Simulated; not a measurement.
# Gd2Sn2O7 (Fd-3m): which magnetic order lies lowest

The task here is to estimate one member of a computed series from the others.

Computed with an electronic-structure code (DFT PBE, scalar-relativistic, plane waves, PAW, unless a step's input says otherwise).

### Starting point

It takes space group Fd-3m (No. 227, cubic). Conventional cell: a = 10.576 Å, b = 10.576 Å, c = 10.576 Å, α = 90.00°, β = 90.00°, γ = 90.00°. Around Gd (site symmetry -3m) lie 8 O at 2.29 to 2.54 Å. Sn (site symmetry -3m) has 6 O at 2.08 Å as nearest neighbours. O (site symmetry -43m) has 4 Gd at 2.29 Å as nearest neighbours. Around O (site symmetry 2mm) lie 2 Sn at 2.08 Å and 2 Gd at 2.54 Å.

As a file:

```
Gd Sn O
1.0
     0.00000    5.28793    5.28793
     5.28793    0.00000    5.28793
     5.28793    5.28793    0.00000
Gd Sn O
4 4 14
Cartesian
  6.6099 6.6099 6.6099
  6.6099 3.9659 3.9659
  3.9659 3.9659 6.6099
  3.9659 6.6099 3.9659
  1.3220 1.3220 1.3220
  1.3220 3.9659 3.9659
  3.9659 3.9659 1.3220
  3.9659 1.3220 3.9659
  5.2879 5.2879 5.2879
  7.9319 7.9319 7.9319
  5.2879 5.2879 8.3344
  2.6440 2.6440 0.4025
  5.2879 2.2414 5.2879
  8.3344 5.2879 5.2879
  2.2414 5.2879 5.2879
  5.2879 8.3344 5.2879
  5.2879 5.2879 2.2414
  0.4025 2.6440 2.6440
  4.8854 2.6440 2.6440
  2.6440 2.6440 4.8854
  2.6440 4.8854 2.6440
  2.6440 0.4025 2.6440
```

An earlier run at PBE left this cell at 13.442 Å³/atom and 0.01 GPa (4×4×4 mesh).

The first run:

Contents of input.yaml:

```yaml
crystal:
  lattice:
    - [0.0, 5.2879261696, 5.2879261696]
    - [5.2879261696, 0.0, 5.2879261696]
    - [5.2879261696, 5.2879261696, 0.0]
  atoms:
    - { symbol: Gd, position: [0.625, 0.625, 0.625], spin: 7.0 }
    - { symbol: Gd, position: [0.125, 0.625, 0.625], spin: 7.0 }
    - { symbol: Gd, position: [0.625, 0.625, 0.125], spin: 7.0 }
    - { symbol: Gd, position: [0.625, 0.125, 0.625], spin: -7.0 }
    - { symbol: Sn, position: [0.125, 0.125, 0.125] }
    - { symbol: Sn, position: [0.625, 0.125, 0.125] }
    - { symbol: Sn, position: [0.125, 0.125, 0.625] }
    - { symbol: Sn, position: [0.125, 0.625, 0.125] }
    - { symbol: O, position: [0.5, 0.5, 0.5] }
    - { symbol: O, position: [0.75, 0.75, 0.75] }
    - { symbol: O, position: [0.788062702, 0.788062702, 0.211937298] }
    - { symbol: O, position: [0.038062702, 0.038062702, 0.461937298] }
    - { symbol: O, position: [0.211937298, 0.788062702, 0.211937298] }
    - { symbol: O, position: [0.211937298, 0.788062702, 0.788062702] }
    - { symbol: O, position: [0.788062702, 0.211937298, 0.211937298] }
    - { symbol: O, position: [0.788062702, 0.211937298, 0.788062702] }
    - { symbol: O, position: [0.211937298, 0.211937298, 0.788062702] }
    - { symbol: O, position: [0.461937298, 0.038062702, 0.038062702] }
    - { symbol: O, position: [0.038062702, 0.461937298, 0.461937298] }
    - { symbol: O, position: [0.461937298, 0.461937298, 0.038062702] }
    - { symbol: O, position: [0.461937298, 0.038062702, 0.461937298] }
    - { symbol: O, position: [0.038062702, 0.461937298, 0.038062702] }
basis:
  ecutwfc: 420
  ecutrho_ratio: 4
kpoints:
  mp_grid: { grid: [4, 4, 4] }
hamiltonian:
  xc: pbe
  pseudopotentials: { kind: paw, frozen_core: stored }
scf:
  occupations: { method: gaussian, width: 0.05 }
  lower_state_search: "off"
output:
  forces: true
  stress: true
  eigenvalues: true
  populations: true
magnetization:
  spin_polarized: true
```

On the command line:

```
$ dft run input.yaml --threads 4 --pin off --max-ram 10240MiB --backend cpu --events-out ev --progress --plain --runs-dir out
```

Steps of the session up to this table: Ferrimagnetic, in the cell as typed; Antiferromagnetic, in the cell as typed; No spin polarisation.

One of the session's tables, all rows but one given; the rest of the session is left out.

| order | above the lowest (meV/atom) | gap on the mesh (eV) |
| --- | --- | --- |
| ferromagnetic | 0.8 | 2.68 |
| ferrimagnetic, in the cell as typed | ? | ? |
| antiferromagnetic, in the cell as typed | 0.0 | 2.73 |
| no spin polarisation | 1459.1 | 0.00 |

**Question.** Estimate the row for ferrimagnetic, in the cell as typed.

**Answer.** above the lowest (meV/atom): 0.2; gap on the mesh (eV): 2.70. In the column «above the lowest (meV/atom)» it lies between antiferromagnetic, in the cell as typed (0.0) and ferromagnetic (0.8).

Limits of these values: Only these orders were tried, at zero temperature; the one found in experiment may not be among them.

Wall time of the runs with 22 atoms in the input, where recorded: PBE single point (3 runs), 14 to 86 s each; PBE cell relaxation (2 runs), 84 s to 2.4 min each. They ran on 4 threads of Arm Neoverse V1. This isn't a like-for-like benchmark. The hosts were shared, so the times are rough. The program was a development build.
